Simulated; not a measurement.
**Scaling over cards: PBE with spin-orbit coupling, a 2×2×1 supercell of HfCo (Pm-3m), atoms displaced at random by about 0.04 Å along each cell vector**

The runs below are of the program on a node with four NVIDIA GB200 cards and 144 Grace (Neoverse V2) cores, one at a time and with no other job on the machine; times are wall-clock times from launch to exit. Times and memory are rounded to two significant figures, and ratios are formed from the unrounded values. A row is a single run, so small differences between rows aren't established. System services beside the runs took up to 5 cores (rounded up). Runs with a thread on every core shared the cores with them. Precision is the program's default, which can work at lower precision in parts of a run. Card memory is the largest of readings taken every 0.4 s, so short peaks can be missed, and it isn't given for runs under about 3 s. It shows what a run took, which needn't be the least that it can run in: the program holds more work at once where threads and free memory allow.

Commands are shown without the flags for output files and display.

| Item | Value |
| --- | --- |
| atoms | 8 |
| valence electrons | 172 |
| cell volume | 126.6 Å³ |
| cutoff | 700 eV |
| k mesh | 4×4×8 |
| k points solved | 128 |
| symmetry operations used (translations within a supercell counted) | 1 |
| plane waves at Γ | 5397 |
| dense FFT grid | 60×60×30 |
| bands at the start | 208 |
| spin | spin-orbit |
| first density | superposed atoms |

The input file:

```yaml
crystal:
  lattice:
    - [6.326294, 0.000000, 0.000000]
    - [0.000000, 6.326294, 0.000000]
    - [0.000000, 0.000000, 3.163147]
  atoms:
    - { symbol: Hf, position: [-0.003285, 0.001706, 0.004105], spin: 0.3 }
    - { symbol: Co, position: [0.242107, 0.248915, 0.474605], spin: -1.4 }
    - { symbol: Hf, position: [-0.005082, 0.491546, 0.007092], spin: 0.3 }
    - { symbol: Co, position: [0.247246, 0.754400, 0.515610], spin: -1.4 }
    - { symbol: Hf, position: [0.495827, 0.005165, -0.001555], spin: 0.3 }
    - { symbol: Co, position: [0.741433, 0.243908, 0.491112], spin: -1.4 }
    - { symbol: Hf, position: [0.499693, 0.496621, 0.017751], spin: 0.3 }
    - { symbol: Co, position: [0.747993, 0.755610, 0.485211], spin: -1.4 }
kpoints:
  mp_grid: { grid: [4, 4, 8] }
basis: { ecutwfc: 700 }
hamiltonian:
  xc: pbe
magnetization: { noncollinear: true, spin_orbit: true }
scf:
  occupations: { method: gaussian, width: 0.1 }
output: { forces: true }
```

Commands:

```bash
dft run input.yaml --backend cuda --devices 1
dft run input.yaml --backend cuda --devices 2
dft run input.yaml --backend cuda --devices 4
```

```
cards  wall time  speed-up  efficiency  SCF clock  outside it  speed-up on the SCF clock  CPU time  SCF iterations  fullest card (GiB)  threads  the cards share
    1       13 s       1.0       100 %       12 s       1.3 s                        1.0   7.9 min              25                  70       72                 
    2      9.3 s       1.4        70 %      7.1 s       2.2 s                        1.7   4.4 min              25                  37     2×72         k points
```

The SCF clock is the program's own. It runs from the start of the first SCF loop to the final result and holds forces, stress, later SCFs and response steps. Outside it lie start-up, exit and the set-up ahead of the first loop, which depends on the cell and the method.

SCF iterations are those that the program logged, summed over all steps and exchange cycles of a run; an SCF made in search of a lower state can go uncounted.

Threads written as a×b are a pools of b host workers, as the log lists them; the log's own count of threads can differ.

Speed-up and efficiency count from the run on 1 card. What limits the scaling wasn't traced. The host workers change with the cards, so the speed-up needn't be that of the cards alone.

The time outside the SCF clock grows with the cards, from 1.3 s on 1 card to 2.2 s on 2 cards, while the SCF clock goes from 12 s to 7.1 s.

Q: What is the wall time on 4 cards?

A: It took 8.2 s, a speed-up of 1.6 and an efficiency of 40 %, with 2.7 min of CPU time. Of the wall time 4.2 s is on the SCF clock and 4.0 s outside. The cards share k points, with 4 pools of 36 host workers by the log's list (its own count of threads can differ). The time outside the SCF clock takes 48 % of this run and doesn't shrink with the cards; on the SCF clock alone the speed-up is 2.8. A larger job can scale differently.
